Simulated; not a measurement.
The cell is COD entry 7221109, as deposited and not checked against the literature; nothing was relaxed.

Below is the log of a run of the program.

```
Hf: projections on atomic orbitals take those of the free atom 1s2 2s2 2p6 3s2 3p6 3d10 4s2 4p6 4d10 4f14 5s2 5p6 5d2 6s2, of charge +0.00 (hamiltonian.pseudopotentials.projection_atoms)
Zn: projections on atomic orbitals take those of the free atom 1s2 2s2 2p6 3s2 3p6 3d10 4s2, of charge +0.00 (hamiltonian.pseudopotentials.projection_atoms)
LAPW: plane waves up to 8.973 Å⁻¹, error target 5.0e-4 eV per atom; small_component_spin mean_spin; Zn in spheres of 1.294 Å, 20 of its electrons in bands, Dirac shells []; Hf in spheres of 1.401 Å, 42 of its electrons in bands, Dirac shells []
Engine: dft
Pseudopotentials: kind: all_electron
Pseudopotential: Hf, LAPW, valence charge 42, Koelling and Harmon's equation, gaussian nucleus
Pseudopotential: Zn, LAPW, valence charge 20, Koelling and Harmon's equation, gaussian nucleus
Functional definition: PBE
  parameter kappa = 0.804
  parameter beta = 0.06672455060314922
  exchange = pbe_x(kappa = kappa, mu = beta*pi^2/3)
  correlation = pbe_c(beta = beta)
Crystal: 6 atoms, lattice volume = 98.056 Å³
Basis set: ecut = 306.7531986962901 eV, 1243 PW (Γ), exchange–correlation at level 2
Bands: 99, of which v1, the nominal top of the filled ones, is band 82 counted from 1 (81 counted from 0)
Symmetry: 48 space group operations
Space group: Fd-3m (ITA 227), of the structure as read, at distance tolerance 4.6e-5 Å
k-points: 20 of 343
Non-local potential: Hf, projectors of the file, none
Non-local potential: Zn, projectors of the file, none
Initial density: superposition of atomic densities (chi_scale 0.1, normalization cell, long waves kept (reshape's long-wave potential 0.00 eV rms))
Initial wavefunctions: plane waves of lowest kinetic energy (no species holds an atomic orbital)
Functional: x = pbe(κ = 0.804, μ = 0.2195149727645171), c = pbe(β = 0.06672455060314922)
iter 1 solved again at ethr=8.12e-4 eV; its pass at ethr=1.00e-1 eV (dr2=1.33e0 eV) is discarded
SCF iter   1: F=—  HF=-1015995.271661 eV  |F-HF|=—  |Δ(HF+E_count)|=         —  Δρ=2.87e-2  dr2=1.33e0  ethr=8.12e-4  ⟨swp⟩=2.0  Hψ=12140  notcnv=0
preconditioner: auto → Kerker (q_TF=auto, 2.972 Å⁻¹)  [metal: Δε(μ)=0.018 eV  Ē_g=15.518 eV  σ=0.050 eV  W_gap=0.09  n_scr=50 (ndim 8)  ℏωp=36.7 eV  f_vac=0.000  D(μ)=7.43/eV (n_scr^D=64)]
SCF iter   2: F=—  HF=-1015994.813102 eV  |F-HF|=—  |Δ(HF+E_count)|=   4.59e-1  Δρ=1.31e-2  dr2=2.33e-1  ethr=8.12e-4  ⟨swp⟩=2.4  Hψ=6134  notcnv=0
SCF iter   3: F=—  HF=-1015993.917995 eV  |F-HF|=—  |Δ(HF+E_count)|=   8.95e-1  Δρ=1.29e-2  dr2=2.12e-1  ethr=1.42e-4  ⟨swp⟩=3.0  Hψ=6163  notcnv=0
SCF iter   4: F=—  HF=-1015993.858843 eV  |F-HF|=—  |Δ(HF+E_count)|=         —  Δρ=5.98e-3  dr2=4.64e-2  ethr=1.29e-4  ⟨swp⟩=2.0  Hψ=5695  notcnv=0
the basis was enlarged: its passes take 289.5 KiB over the memory plan, 2 of 2 planned eigensolver slots
SCF iter   5: F=—  HF=-1015993.859385 eV  |F-HF|=—  |Δ(HF+E_count)|=   5.42e-4  Δρ=2.55e-3  dr2=9.77e-3  ethr=2.83e-5  ⟨swp⟩=2.0  Hψ=5800  notcnv=0
SCF iter   6: F=—  HF=-1015993.850697 eV  |F-HF|=—  |Δ(HF+E_count)|=   8.69e-3  Δρ=1.20e-3  dr2=1.87e-3  ethr=5.96e-6  ⟨swp⟩=2.0  Hψ=5803  notcnv=0
iter 7 solved again at ethr=5.10e-8 eV; its pass at ethr=1.14e-6 eV (dr2=8.37e-5 eV) is discarded
SCF iter   7: F=—  HF=-1015993.850506 eV  |F-HF|=—  |Δ(HF+E_count)|=   1.91e-4  Δρ=3.31e-4  dr2=8.36e-5  ethr=5.10e-8  ⟨swp⟩=2.0  Hψ=9844  notcnv=0
SCF iter   8: F=—  HF=-1015993.850446 eV  |F-HF|=—  |Δ(HF+E_count)|=   5.97e-5  Δρ=1.24e-4  dr2=2.90e-5  ethr=5.10e-8  ⟨swp⟩=2.0  Hψ=5802  notcnv=0
SCF iter   9: F=—  HF=-1015993.850428 eV  |F-HF|=—  |Δ(HF+E_count)|=   1.86e-5  Δρ=8.82e-5  dr2=2.93e-5  ethr=1.77e-8  ⟨swp⟩=2.0  Hψ=5802  notcnv=0
SCF iter  10: F=—  HF=-1015993.850417 eV  |F-HF|=—  |Δ(HF+E_count)|=   1.09e-5  Δρ=1.96e-5  dr2=1.13e-6  ethr=1.77e-8  ⟨swp⟩=2.0  Hψ=5801  notcnv=0
SCF iter  11: F=—  HF=-1015993.850416 eV  |F-HF|=—  |Δ(HF+E_count)|=   2.17e-7  Δρ=8.01e-6  dr2=1.36e-7  ethr=6.88e-10  ⟨swp⟩=2.0  Hψ=5803  notcnv=0
SCF iter  12: F=-1015993.850416 eV  HF=-1015993.850416 eV  |F-HF|=2.50e-8  |Δ(HF+E_count)|=   9.78e-9  Δρ=2.33e-6  dr2=5.35e-9  ethr=8.32e-11  ⟨swp⟩=2.0  Hψ=5802  notcnv=0
SCF 1 converged in 12 iterations: F = -1015993.850416 eV  dr2 = 5.35e-9
NSCF: frozen V_eff on 57 k-points
SCF converged after 12 iterations
Free energy (F): -1015993.850416 eV
Harris-Foulkes:  -1015993.850416 eV  (|F-HF|=2.50e-8)
Internal energy: -1015993.785215 eV  (E = F + TS)
E sigma→0 (E₀):  -1015993.817816 eV
Entropy (-TS):   -0.065201 eV (-10.867 meV/atom)
Fermi energy:    17.624785 eV
--- Per-component energies (eV) ---
  E_band       = -9826.299042
  E_kinetic    = 1112049.633849
  E_xc         = -24632.743704
  E_electrostatic = -2103410.675360  (all electrons and nuclei)
  E_smearing   = -0.065201  (= −TS)
  E_closure    = -0.000000  (closes the sum)
  E_atoms      = -1015973.501682  (free atoms, spherical and without spin; not in F)
  Σ components = -1015993.850416   (vs F -1015993.850416, Δ=0.00e0)
  Basis errors (estimates in eV, not in F): energy 1.5e-4 per atom: plane waves 1.3e-4 (6.9e-5 summed), levels above the bands 8.9e-93, relativity 2.0e-8, radial functions 1.7e-5, core shells 5.2e-8; eigenvalues (radial functions only) 2.5e-6; not estimated: angular momenta, meshes, grids; target (lapw.basis_error) 5.0e-4; muffin-tin radii Zn 1.294 Å, Hf 1.401 Å
--- Forces (eV/Å), atoms counted from 1 ---
  atom   1  Hf    -0.00000000    -0.00000000     0.00000000
  atom   2  Hf    -0.00000000    -0.00000000     0.00000000
  atom   3  Zn     0.00000000    -0.00000000    -0.00000000
  atom   4  Zn     0.00000000     0.00000000     0.00000000
  atom   5  Zn     0.00000000    -0.00000000     0.00000000
  atom   6  Zn     0.00000000     0.00000000    -0.00000000
  max |Σ_I F_I| component: 3.70e-17 eV/Å
--- Stress (GPa, compression-positive) ---
        1.341261       0.000000      -0.000000
        0.000000       1.341261      -0.000000
       -0.000000      -0.000000       1.341261
  P = ⅓ Tr σ = 1.3413 GPa (13.413 kbar)
--- Band table (eV; the first three rows and the last of 20) ---
  k-point 0: bands = ["-355.8454", "-355.8454", "-355.8454", "-355.8454", "-355.8454", "-355.8454", "-183.7146", "-183.7146", "-183.7146", "-183.7146", "-183.7086", "-183.7086", "-183.7086", "-183.7086", "-183.7086", "-183.7086", "-108.4383", "-108.4341", "-108.4341", "-108.4341", "-62.6558", "-62.6193", "-62.6193", "-62.6193", "-62.5668", "-62.5668", "-62.5621", "-62.5621", "-62.5621", "-62.5517", "-62.5517", "-62.5517", "-44.2528", "-44.2128", "-12.9960", "-12.9960", "-12.9960", "-12.7788", "-12.7788", "-12.7788", "5.7648", "5.7734", "5.7734", "5.7734", "5.7742", "5.7742", "5.7742", "5.7936", "5.7936", "5.7936", "5.8044", "5.8044", "5.8044", "5.8122", "7.9738", "9.5805", "9.8312", "9.8312", "9.8312", "10.1232", "10.1232", "10.3191", "10.3191", "10.3191", "10.8990", "10.8990", "10.8990", "10.9109", "10.9109", "10.9109", "10.9233", "10.9233", "11.3567", "11.3567", "11.3567", "15.5795", "15.7849", "15.7849", "15.9005", "15.9005", "15.9005", "16.5706", "16.5706", "16.5706", "20.0041", "21.5347", "21.5347", "21.5347", "21.7817", "21.7817", "24.2661", "24.2661", "24.2661", "24.6661", "24.6661", "24.6661", "25.2500", "27.0981", "27.0981"]
  k-point 1: bands = ["-355.8454", "-355.8454", "-355.8454", "-355.8454", "-355.8454", "-355.8454", "-183.7146", "-183.7146", "-183.7146", "-183.7146", "-183.7086", "-183.7086", "-183.7086", "-183.7086", "-183.7086", "-183.7086", "-108.4381", "-108.4343", "-108.4341", "-108.4341", "-62.6544", "-62.6203", "-62.6191", "-62.6191", "-62.5665", "-62.5665", "-62.5625", "-62.5619", "-62.5619", "-62.5523", "-62.5523", "-62.5517", "-44.2513", "-44.2143", "-13.0007", "-13.0007", "-12.9949", "-12.7811", "-12.7741", "-12.7741", "5.7658", "5.7710", "5.7710", "5.7733", "5.7746", "5.7783", "5.7783", "5.7921", "5.7921", "5.7934", "5.8038", "5.8038", "5.8044", "5.8111", "8.1535", "9.6465", "9.8489", "9.8680", "9.8680", "10.1439", "10.1439", "10.3022", "10.3394", "10.3394", "10.8494", "10.8658", "10.8658", "10.8975", "10.9055", "10.9055", "10.9162", "10.9162", "11.2750", "11.2750", "11.3567", "14.4483", "15.5674", "15.5753", "15.5753", "16.0207", "16.0207", "16.8962", "16.8962", "17.5887", "20.5429", "21.6088", "21.6197", "21.6197", "21.6713", "21.6713", "22.9132", "23.3839", "23.3839", "25.0169", "25.1123", "25.1123", "27.1498", "27.4819", "27.4819"]
  k-point 2: bands = ["-355.8454", "-355.8454", "-355.8454", "-355.8454", "-355.8454", "-355.8454", "-183.7146", "-183.7146", "-183.7146", "-183.7146", "-183.7086", "-183.7086", "-183.7086", "-183.7086", "-183.7086", "-183.7086", "-108.4377", "-108.4346", "-108.4341", "-108.4341", "-62.6507", "-62.6230", "-62.6187", "-62.6187", "-62.5657", "-62.5657", "-62.5635", "-62.5614", "-62.5614", "-62.5540", "-62.5540", "-62.5517", "-44.2475", "-44.2181", "-13.0105", "-13.0105", "-12.9933", "-12.7853", "-12.7642", "-12.7642", "5.7677", "5.7711", "5.7711", "5.7732", "5.7758", "5.7815", "5.7815", "5.7901", "5.7901", "5.7930", "5.8016", "5.8016", "5.8044", "5.8086", "8.6290", "9.8378", "9.9124", "9.9531", "9.9531", "10.2135", "10.2135", "10.2755", "10.4056", "10.4056", "10.6833", "10.7623", "10.7623", "10.8870", "10.8870", "10.8940", "10.9102", "10.9102", "11.0747", "11.0747", "11.3567", "12.8640", "15.2972", "15.2972", "15.3526", "16.4074", "16.4074", "17.3148", "17.3148", "18.1585", "21.1025", "21.2528", "21.2528", "21.5034", "22.0249", "22.0249", "22.5172", "22.5172", "23.4381", "25.2892", "25.2892", "25.7639", "27.4257", "27.4257", "28.0856"]
  k-point 19: bands = ["-355.8454", "-355.8454", "-355.8454", "-355.8454", "-355.8454", "-355.8454", "-183.7146", "-183.7146", "-183.7146", "-183.7146", "-183.7086", "-183.7086", "-183.7086", "-183.7086", "-183.7086", "-183.7086", "-108.4365", "-108.4359", "-108.4341", "-108.4341", "-62.6394", "-62.6340", "-62.6175", "-62.6172", "-62.5653", "-62.5653", "-62.5630", "-62.5609", "-62.5585", "-62.5576", "-62.5558", "-62.5541", "-44.2355", "-44.2300", "-13.0469", "-13.0379", "-12.9125", "-12.8668", "-12.7376", "-12.7301", "5.7697", "5.7710", "5.7742", "5.7763", "5.7795", "5.7840", "5.7848", "5.7861", "5.7909", "5.7923", "5.7973", "5.7973", "5.8015", "5.8035", "9.6382", "9.9516", "10.0972", "10.1185", "10.2675", "10.2687", "10.3312", "10.3625", "10.4857", "10.4916", "10.5641", "10.6395", "10.6401", "10.7200", "10.8021", "10.8431", "10.8568", "10.8791", "10.9450", "11.0421", "11.3687", "11.6931", "13.0198", "14.0734", "16.1816", "17.0242", "17.5342", "17.6518", "18.3569", "18.5281", "19.5523", "20.0938", "20.2844", "20.8457", "22.6846", "22.8155", "23.0774", "23.6101", "25.1385", "25.3018", "25.8344", "26.0563", "27.0310", "28.4079", "28.7735"]
--- Löwdin populations: 6 sites ---
  site symbol       q [e]
     0     Hf     72.7162
     1     Hf     72.7162
     2     Zn     29.1187
     3     Zn     29.1187
     4     Zn     29.1187
     5     Zn     29.1187
  spilling = 0.007928 (of n_electrons = 264.000000)
```

The cell and starting positions:

```
CELL_PARAMETERS angstrom
0.00000 3.66000 3.66000
3.66000 0.00000 3.66000
3.66000 3.66000 0.00000
ATOMIC_POSITIONS crystal
Hf 0.50000 0.50000 0.50000
Hf 0.75000 0.75000 0.75000
Zn 0.12500 0.12500 0.12500
Zn 0.62500 0.12500 0.12500
Zn 0.12500 0.12500 0.62500
Zn 0.12500 0.62500 0.12500
```

Parts of the input that the log doesn't repeat:

```yaml
  band_path:
    path:
      - [0.0, 0.0, 0.0]
      - [0.5, 0.0, 0.5]
      - [0.625, 0.25, 0.625]
      - [0.375, 0.375, 0.75]
      - [0.0, 0.0, 0.0]
      - [0.5, 0.5, 0.5]
      - [0.5, 0.25, 0.75]
      - [0.5, 0.0, 0.5]
    npoints: 8
output:
  forces: true
  stress: true
  eigenvalues: true
  populations: true
  dos: { projected: true, de: 0.2, e_range: [-14, 8] }
```

Write the input that produced this log.


```yaml
crystal:
  lattice:
    - [0.0, 3.66, 3.66]
    - [3.66, 0.0, 3.66]
    - [3.66, 3.66, 0.0]
  atoms:
    - { symbol: Hf, position: [0.5, 0.5, 0.5] }
    - { symbol: Hf, position: [0.75, 0.75, 0.75] }
    - { symbol: Zn, position: [0.125, 0.125, 0.125] }
    - { symbol: Zn, position: [0.625, 0.125, 0.125] }
    - { symbol: Zn, position: [0.125, 0.125, 0.625] }
    - { symbol: Zn, position: [0.125, 0.625, 0.125] }
kpoints:
  mp_grid: { grid: [7, 7, 7] }
  band_path:
    path:
      - [0.0, 0.0, 0.0]
      - [0.5, 0.0, 0.5]
      - [0.625, 0.25, 0.625]
      - [0.375, 0.375, 0.75]
      - [0.0, 0.0, 0.0]
      - [0.5, 0.5, 0.5]
      - [0.5, 0.25, 0.75]
      - [0.5, 0.0, 0.5]
    npoints: 8
scf:
  occupations: { method: fermi_dirac, width: 0.05 }
hamiltonian:
  xc: pbe
  pseudopotentials: { kind: all_electron, lapw: { basis_error: 0.0005 } }
output:
  forces: true
  stress: true
  eigenvalues: true
  populations: true
  dos: { projected: true, de: 0.2, e_range: [-14, 8] }
```
This is the input that was run; digits and keys that the log doesn't show could differ in an equivalent one.

Time and hardware: the run behind this (6 atoms in its input) needed 56 s of wall time on 2 threads (processor not recorded). The program was a development build.
